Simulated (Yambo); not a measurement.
**TlCl in Yambo: convergence with bands in self energy**

The system is TlCl.

```
Tl Cl
1.0
     3.83400    0.00000    0.00000
     0.00000    3.83400    0.00000
     0.00000    0.00000    3.83400
Tl Cl
1 1
Cartesian
  0.0000 0.0000 0.0000
  1.9170 1.9170 1.9170
```

* Program: Yambo 5.3.0
* Task: G0W0 quasiparticle levels
* Functional: LDA
* Potentials or basis: PseudoDojo 0.4.1 SR LDA standard
* Cutoff: 844 eV
* Density cutoff: 3374 eV
* k mesh: 6 × 6 × 6
* Occupations: fixed
* Spin: no spin polarisation
* k mesh of the self-consistent run: 8 × 8 × 8
* Form of the LDA: PW92
* Random integration of the Coulomb term: yes
* Direction of the field or of q to 0: x + y + z
* Broadening: 0.1 eV
* States corrected: Γ and the k points of the band edges
* Frequency dependence of W: plasmon pole
* Terminator of the band sum in the self-energy: none
* Quasiparticle equation: linearised (Newton)
* Imaginary frequency of the plasmon-pole fit: 27.2114 eV
* Bands in the response: 110
* Bands in the self-energy: 30
* Cutoff of the response matrix: 8 Ry
* Cutoff of exchange and Vxc: 62 Ry
* Bands corrected (first, last): [9, 11]

These are the settings of the first run; the series varies bands in self energy, with any setting tied to it.

| bands in self energy | quasiparticle gap at the points computed (eV) |
| --- | --- |
| 30 | 3.093 |
| 50 | 3.220 |
| 110 | 3.334 |

Not settled before the last step: the quasiparticle gap at the points computed (to 0.05 eV). The tightest run that finished is the yardstick and may itself not be fully converged.

Caveat, for the tightest run too: the potentials hold a filled d shell without the s and p states of that shell, which can shift GW gaps by tenths of an eV, either way; this version prints the column dSc/dw multiplied by 27.2; spin-orbit coupling is left out, which as a rule narrows the gap of such compounds by several tenths of an eV.

Time and hardware: 3 timed runs behind this (inputs of 2 atoms) took 34 s to 1.8 min of wall time each, on one thread of Intel Xeon 6975P-C (Granite Rapids). The hosts were shared, so the times are rough. The ground-state runs before Yambo's aren't counted.
